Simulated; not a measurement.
**MnNi3: the effect of target pressure**

The system is MnNi3.

```xyz
4
Lattice="3.5930 0.0000 0.0000 0.0000 3.5930 0.0000 0.0000 0.0000 3.5930" Properties=species:S:1:pos:R:3 pbc="T T T"
Ni    1.7965    1.7965    0.0000
Ni    1.7965    0.0000    1.7965
Ni    0.0000    1.7965    1.7965
Mn    0.0000    0.0000    0.0000
```

Alike in all runs:

| Property | Result |
| --- | --- |
| Program | unnamed code |
| Task | relaxation of cell and atoms |
| Functional | PBE |
| Potentials or basis | built-in PAW |
| Cutoff | 420 eV (not typed: the program's choice for these potentials) |
| k mesh | 7 × 7 × 7 |
| Occupations | fermi-dirac, width 0.05 eV |
| Spin | collinear spin, ferromagnetic start |
| Starting moments | [1.0, 1.0, 1.0, 4.0] μB |

Each run relaxes the cell or the atoms first.

Problem. One run gave: relaxed volume 9.99 Å³/atom; moment 4.29 μB. Which target pressure did it use?
A. 20 GPa
B. 2 GPa
C. 10 GPa
D. 5 GPa
E. 30 GPa

Solution. E.

| target pressure | relaxed volume (Å³/atom) | moment (μB) |
| --- | --- | --- |
| 0 GPa | 11.32 | 4.80 |
| 2 GPa | 11.20 | 4.77 |
| 5 GPa | 11.03 | 4.71 |
| 10 GPa | 10.77 | 4.61 |
| 20 GPa | 10.34 | 4.44 |
| 30 GPa | 9.99 | 4.29 |

Caveats: the plane-wave basis is chosen anew once the cell has moved, so the energies of steps on either side of that aren't comparable.

Time and hardware: 6 timed runs behind this (PBE cell relaxation; inputs of 4 atoms) needed 21 to 24 s of wall time each (median 23 s), on 2 threads of Arm Neoverse V1. Launch command: `dft run input.yaml --threads 2 --pin off --max-ram 5632MiB --backend cpu --events-out ev --progress --plain --runs-dir out`. The hosts were shared with other jobs. The program was a development build.
